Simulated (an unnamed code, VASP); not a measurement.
This is a calculation of TaN for the unnamed code.

input.yaml

```yaml
crystal:
  lattice:
    - [2.9217699809, 0.0, 0.0]
    - [-1.4608849905, 2.5303270275, 0.0]
    - [0.0, 0.0, 5.916515]
  atoms:
    - { symbol: Ta, position: [0.0, 0.0, 0.5] }
    - { symbol: Ta, position: [0.0, 0.0, 0.0] }
    - { symbol: "N", position: [0.3333333333, 0.6666666667, 0.25] }
    - { symbol: "N", position: [0.6666666667, 0.3333333333, 0.75] }
hamiltonian:
  xc: r2scan
  pseudopotentials: { kind: paw_fr }
magnetization:
  noncollinear: true
  spin_orbit: true
kpoints:
  mp_grid: { grid: [7, 7, 4] }
  band_path:
    path:
      - [[0.0, 0.0, 0.0], [0.5, 0.0, 0.0], [0.3333333333, 0.3333333333, 0.0], [0.0, 0.0, 0.0], [0.0, 0.0, 0.5], [0.5, 0.0, 0.5], [0.3333333333, 0.3333333333, 0.5], [0.0, 0.0, 0.5]]
      - [[0.5, 0.0, 0.5], [0.5, 0.0, 0.0]]
      - [[0.3333333333, 0.3333333333, 0.0], [0.3333333333, 0.3333333333, 0.5]]
    npoints: 14
scf:
  occupations: { method: fermi_dirac, width: 0.05 }
  n_extra_bands: 10
output:
  forces: true
  stress: true
  eigenvalues: true
  fatbands: true
```

Potentials or basis: unnamed-code PAW.

The run is started by

```sh
$ dft run input.yaml --threads 1 --pin off --max-ram 3584MiB --backend cpu --events-out ev --progress --plain --runs-dir out
```

Set up the same calculation for VASP 6.6.1. Potentials there: VASP PAW PBE potentials, release 64 (Ta_pv, N).

As run (the cutoff follows the program's own potentials):

Contents of INCAR:

```
SYSTEM = TaN
ALGO = Normal
EDIFF = 1E-6
ENCUT = 520
GGA_COMPAT = .False.
ISIF = 2
ISMEAR = -1
LASPH = .True.
LCHARG = .False.
LMAXMIX = 4
LMIXTAU = .True.
LNONCOLLINEAR = .True.
LORBIT = 11
LREAL = .False.
LSORBIT = .True.
LWAVE = .False.
MAGMOM = 0 0 0 0 0 0 0 0 0 0 0 0
METAGGA = R2SCAN
NBANDS = 46
NELM = 80
PREC = Accurate
SIGMA = 0.05
```

File KPOINTS:

```
k-points
0
Gamma
  7 7 4
  0 0 0
```

POSCAR

```
TaN
1.0
    2.9217699809      0.0000000000      0.0000000000
   -1.4608849905      2.5303270275      0.0000000000
    0.0000000000      0.0000000000      5.9165150000
Ta N
2 2
Direct
    0.0000000000      0.0000000000      0.5000000000
    0.0000000000      0.0000000000      0.0000000000
    0.3333333333      0.6666666667      0.2500000000
    0.6666666667      0.3333333333      0.7500000000
```

KPOINTS_OPT

```
path GMKGALHA,LM,KH
15
line-mode
reciprocal
 0.0000000000  0.0000000000  0.0000000000  G
 0.5000000000  0.0000000000  0.0000000000  M

 0.5000000000  0.0000000000  0.0000000000  M
 0.3333333333  0.3333333333  0.0000000000  K

 0.3333333333  0.3333333333  0.0000000000  K
 0.0000000000  0.0000000000  0.0000000000  G

 0.0000000000  0.0000000000  0.0000000000  G
 0.0000000000  0.0000000000  0.5000000000  A

 0.0000000000  0.0000000000  0.5000000000  A
 0.5000000000  0.0000000000  0.5000000000  L

 0.5000000000  0.0000000000  0.5000000000  L
 0.3333333333  0.3333333333  0.5000000000  H

 0.3333333333  0.3333333333  0.5000000000  H
 0.0000000000  0.0000000000  0.5000000000  A

 0.5000000000  0.0000000000  0.5000000000  L
 0.5000000000  0.0000000000  0.0000000000  M

 0.3333333333  0.3333333333  0.0000000000  K
 0.3333333333  0.3333333333  0.5000000000  H
```

Potentials or basis: VASP PAW PBE potentials, release 64 (Ta_pv, N).

Command:

```bash
$ cat potpaw_PBE.64/Ta_pv/POTCAR potpaw_PBE.64/N/POTCAR > POTCAR
$ mpirun -np 1 vasp_ncl > vasp.out
```

Both were run:

|  | VASP | unnamed code | unnamed code less VASP |
| --- | --- | --- | --- |
| gap on the k mesh at the Fermi level (eV) | none | none | - |
| pressure (GPa) | -3.9 | -6.2 | -2.27 |
| largest component of the traceless stress (GPa) | 1.60 | 1.40 | -0.203 |

A gap of «none» marks a metal or a gap that the smearing closes. With one functional, cell and mesh, what is left measures potentials, basis and numerics. The two sets of potentials don't hold the same shells in valence.

Caveats: the PAW data sets were made with another functional, which shifts forces and pressure a little (VASP); the PAW data sets come from PBE, with cores solved anew for the run's functional, which leaves a small shift of forces and pressure (unnamed code).

Time and hardware:

|  | unnamed code | VASP |
| --- | --- | --- |
| wall time | 65 s | not given |
| run on | 1 thread | 1 core |
| processor | Intel Xeon at 2.3 GHz | AMD EPYC 7R13 (Zen 3) |
| launch command | `dft run input.yaml --threads 1 --pin off --max-ram 3584MiB --backend cpu --events-out ev --progress --plain --runs-dir out` | `mpirun -np 1 vasp_ncl > vasp.out` |

Each time is that of a single run on a host shared with other jobs, which can slow it. A run may also have computed things that aren't shown. The unnamed code was a development build. These times show the scale of the cost.
